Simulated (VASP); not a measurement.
Write the native input for VASP 6.6.1 that does the following.

- Task: relaxation of the atoms
- Functional: PBE
- Dispersion: D3
- Potentials or basis: VASP PAW PBE potentials, release 64 (Mo_sv, P)
- Cutoff: 520 eV
- k mesh: 10 × 10 × 1
- Occupations: gaussian, width 0.05 eV
- Spin: no spin polarisation
- Dipole correction: yes
- Atoms held fixed (from 0): [0, 4, 1]
- Further INCAR settings: ALGO = Normal; EDIFF = 1e-06; IBRION = 2; EDIFFG = -0.02; NSW = 40

The structure of Mo4P3 lies in POSCAR:

```
Mo4P3
1.0
    3.2230000534      0.0000000000      0.0000000000
   -1.6115000267      2.7911999227      0.0000000000
    0.0000000000      0.0000000000     24.5730000000
Mo P
4 3
Selective dynamics
Direct
    0.0000000000      0.0000000000      0.3052130387  F F F
    0.0000000000      0.0000000000      0.4350710129  F F F
    0.0000000000      0.0000000000      0.5649289871  T T T
    0.0000000000      0.0000000000      0.6947869613  T T T
    0.3333333333      0.6666666666      0.3701420258  F F F
    0.3333333333      0.6666666666      0.5000000000  T T T
    0.3333333333      0.6666666666      0.6298579742  T T T
```

The cell isn't the ideal one: the (0 0 1) slab of MoP, cut from the database cell, not relaxed.

The input as run:

INCAR

```
ALGO = Normal
DIPOL = 0.5 0.5 0.500
EDIFF = 1E-6
EDIFFG = -0.02
ENCUT = 520
GGA = PE
IBRION = 2
IDIPOL = 3
ISIF = 2
ISMEAR = 0
IVDW = 11
LASPH = T
LCHARG = F
LDIPOL = T
LREAL = F
LWAVE = F
NELM = 100
NSW = 40
PREC = Accurate
SIGMA = 0.05
```

KPOINTS

```
k-points
0
Gamma
  10 10 1
```

Potentials or basis: VASP PAW PBE potentials, release 64 (Mo_sv, P).

The run is started by

```console
$ cat potpaw_PBE.64/Mo_sv/POTCAR potpaw_PBE.64/P/POTCAR > POTCAR
$ mpirun -np 1 vasp_std > vasp.out
```

It gave:

The energy gained by relaxing is 28.0 meV/atom. The ionic steps are 7 and the band gap on the k mesh is none (metal or under the smearing width). The dispersion energy per atom is -0.302 eV.

Wall time 24 min on 1 thread of Intel(R) Xeon(R) Platinum 8175M CPU @ 2.50GHz (Skylake/Cascade Lake), on a shared host, peak memory 0.39 GiB.
